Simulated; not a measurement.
# A series in volume scale on AlN

All results are calculated. Free energy against uniform scaling of the volume at fixed shape and fractions; periodic cell, basis, potentials, k mesh and filling as listed.

The cell before it is scaled or strained (space group Fm-3m, No. 225):
```
cell vectors (Å)
   0.0000     1.9755     1.9755
   1.9755     0.0000     1.9755
   1.9755     1.9755     0.0000
atoms (fractions of the cell vectors)
Al  0.00000  0.00000  0.00000
N   0.50000  0.50000  0.50000
```

Settings of every row: functional LDA; dispersion none; potentials PAW; wave cutoff 500 eV; density cutoff 2000 eV; k mesh 8x8x8; k shift 0x0x0; occupations fixed; smearing width 0 eV; spin none; SCF threshold exponent -10.

| row | volume scale | V (Å³/atom) | pressure (GPa) | energy above lowest point (meV/atom) |
| --- | --- | --- | --- | --- |
| 1 | 0.9406 | 7.252 | 36.28 | 83.4 |
| 2 | 0.9703 | 7.481 | ? | ? |
| 3 | 1 | 7.71 | 13.66 | 13.5 |
| 4 | 1.0297 | 7.939 | 4.54 | 0.7 |
| 5 | 1.0594 | 8.168 | -3.39 | 0 |

Question: what pressure and energy above lowest point should row 2 give?

Worked fit of pressure. Take u = (V_r/V)^(2/3) − 1 with V_r = 7.8245 Å³ an atom, which is twice the finite (Eulerian) strain; such expansions in the strain, on which the Birch-Murnaghan equation of state is built, carry the rest volume and the bulk modulus. The shown rows have u = 0.05196, 0.00988, -0.00964, -0.02824. Least squares give pressure = 8.935 + 467.96 × u + 1121.6 × u² GPa; a straight line predicts inner rows, each left out in turn, worse (root mean square 1.1 against 0.024 GPa). The rows lie off it by 0.00, -0.01, 0.01, 0.00. The pressure vanishes at u = -0.0201, or V = 8.066 Å³ an atom, and there the bulk modulus at fixed shape and fractions is B = −V dP/dV = (2/3)(1 + u) dP/du = 276 GPa. The withheld row has u = 0.03038, so the fit gives 8.935 + 467.96 × (0.03038) + 1121.6 × (0.03038)² = 24.19 GPa.

The calculation gave 24.17 GPa. The fit lies 0.02 GPa (0.05 % of the column's range) above it; its largest miss of a shown row is 0.01 GPa.

Worked fit of energy above lowest point. Take u = (V_r/V)^(2/3) − 1 with V_r = 7.8245 Å³ an atom, which is twice the finite (Eulerian) strain; such expansions in the strain, on which the Birch-Murnaghan equation of state is built, carry the rest volume and the bulk modulus. The shown rows have u = 0.05196, 0.00988, -0.00964, -0.02824. Least squares give energy above lowest point = 5.47 + 653.4 × u + 16290 × u² meV/atom; a straight line predicts inner rows, each left out in turn, worse (root mean square 16 against 0.036 meV/atom). All shown rows lie on it to the printed digit. Its lowest point lies at u = -0.0201, or V = 8.066 Å³ an atom, and the curvature there gives the bulk modulus at fixed shape and fractions, B = (4/9)(1 + u)² E″(u)/V = 276 GPa. The withheld row has u = 0.03038, so the fit gives 5.47 + 653.4 × (0.03038) + 16290 × (0.03038)² = 40.4 meV/atom.

The calculation gave 40.4 meV/atom. The fit meets it to the printed digit.

Time and hardware: 5 timed runs behind this (inputs of 2 atoms) took 0.48 to 0.55 s of wall time each (median 0.5 s), on one thread of Arm Neoverse V1. The hosts were shared with other jobs. The program was a development build.
